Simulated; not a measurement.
S-33 NMR of the central transition in Li6PS5Cl

Cell: a computed structure from the Materials Project (it need not be an observed phase), taken as it stands.

Space group F-43m (No. 216); a = 10.2795 Å.

| site | Wyckoff | site symmetry | x | y | z |
| --- | --- | --- | --- | --- | --- |
| Li | 24g | 2.mm | 0.7500 | 0.2500 | 0.9769 |
| P | 4b | -43m | 0.5000 | 0.5000 | 0.5000 |
| S8 | 16e | .3m | 0.6155 | 0.6155 | 0.6155 |
| S12 | 4c | -43m | 0.7500 | 0.2500 | 0.7500 |
| Cl | 4a | -43m | 0.0000 | 0.0000 | 0.0000 |

One atom of each set is listed; the run and its k-mesh use a cell of 13 atoms with edges of 7.27, 7.27, 7.27 Å.

Method: Kohn–Sham DFT, PBE, plane waves and PAW, scalar-relativistic, 420 eV cutoff, Γ-centred 5×5×5 k-points, Fermi–Dirac smearing 0.02 eV.

S-33 has I = 3/2 and Q = -69.40 mb (Pyykkö 2018); at 21.1 T its Larmor frequency is ν₀ = 69.0 MHz. Only the quadrupole interaction is simulated: positions count from each site's isotropic chemical shift, and shift anisotropy, dipolar and J coupling are left out, though they dominate static lines narrower than about 10 kHz.

The S sites: S8 (4 atoms; 1 P at 2.06 Å, 3 Li at 2.42 Å); S12 (1 atom; 6 Li at 2.33 Å).

Fitted components of the simulated spectrum:

```
component  |C_Q| (MHz)     η
        A            0     –
        B         34.2  0.00
```

(1) Which site most likely gives which component?

Answers

(1) By the calculation, A is S12, B is S8. An axis of threefold or higher order runs through S8, so V_zz lies along it and η is zero. S12 sits on a cubic site, where every gradient vanishes.

With ν_Q/ν₀ up to 0.25, terms beyond second order are no longer negligible.

Time and hardware: a run of the calculation behind this (13 atoms in its input) took 16 s on one thread of Arm Neoverse V1. The command was `dft run input.yaml --threads 1 --pin off --max-ram 2560MiB --backend cpu --events-out ev --progress --plain --runs-dir out`. The host was shared with other jobs. The program was a development build.
